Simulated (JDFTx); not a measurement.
# NbRu in JDFTx: convergence with k mesh

Crystal: NbRu.

```xyz
2
Lattice="3.1840 0.0000 0.0000 0.0000 3.1840 0.0000 0.0000 0.0000 3.1840" Properties=species:S:1:pos:R:3 pbc="T T T"
Ru    1.5920    1.5920    1.5920
Nb    0.0000    0.0000    0.0000
```

* Program: JDFTx 1.7.0 (patched build)
* Task: convergence study
* Functional: PBE
* Potentials or basis: PseudoDojo-SR-PBE-0.5-standard
* Cutoff: 1143 eV
* Density cutoff: 4572 eV
* k mesh: 1 × 1 × 1
* Occupations: gaussian, width 0.1 eV
* Spin: no spin polarisation

These are the settings of the first run; the series varies k mesh, with any setting tied to it.

Hardware: 1 thread of Arm Neoverse V2, with other jobs on the host.

Q: The values tried are 1 × 1 × 1, 2 × 2 × 2, 3 × 3 × 3, 4 × 4 × 4, 5 × 5 × 5, 6 × 6 × 6, 8 × 8 × 8, 10 × 10 × 10, loosest first. From which on does the pressure stay within 0.1 GPa of the tightest run that finished?

A: From 8 × 8 × 8 on.

```tsv
k mesh	energy less the tightest run, at zero smearing (meV/atom)	pressure (GPa)	SCF cycles	CPU time (s)	peak memory (GiB)
1 × 1 × 1	-3615.41	-33.25	21	4.4	0.04
2 × 2 × 2	694.11	-2.36	17	13	0.05
3 × 3 × 3	-129.18	-2.89	12	9.9	0.05
4 × 4 × 4	39.26	-1.10	17	27	0.06
5 × 5 × 5	-22.13	-2.35	12	24	0.06
6 × 6 × 6	3.66	-1.46	12	46	0.08
8 × 8 × 8	6.28	-1.77	12	78	0.12
10 × 10 × 10	0.00	-1.86	12	110	0.17
```

Not settled before the last step: the energy (to 1 meV/atom). Meshes of other sizes hit other points, so gaps and Fermi surfaces needn't settle smoothly. The tightest run that finished is the yardstick and may itself not be fully converged.
